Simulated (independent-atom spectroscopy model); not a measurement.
# CaCu₂Ge₂: electron backscattering and penetration

Material: CaCu₂Ge₂, density 6.021 g/cm³ (from a DFT-relaxed cell). Monte Carlo simulation with 6000 electron tracks, free-atom Dirac elastic cross sections and the Joy-Luo stopping power; no straggling, secondaries or channelling.

Input settings:

```yaml
task: "sem"
elements: ["Ca", "Cu", "Ge"]
counts: [1, 2, 2]
density: 6.021   # g/cm^3
beam_energy: [2, 5, 10]   # keV
tilt: 0   # deg
```

Beam tilt 0° from the normal.

```
beam (keV)  backscatter coefficient  mean exit energy / beam energy  depth holding 99 % of tracks (nm)  median deposition depth (nm)  radius holding 90 % of exits (nm)
         2                     0.31                            0.70                                 42                            13                                 20
         5                     0.30                            0.69                                160                            50                                 88
        10                     0.31                            0.68                                490                           150                                270
```

Run: 0.59 s of CPU time on 1 thread of Intel(R) Xeon(R) Processor @ 2.60GHz (shared host), peak memory 0.87 GiB.
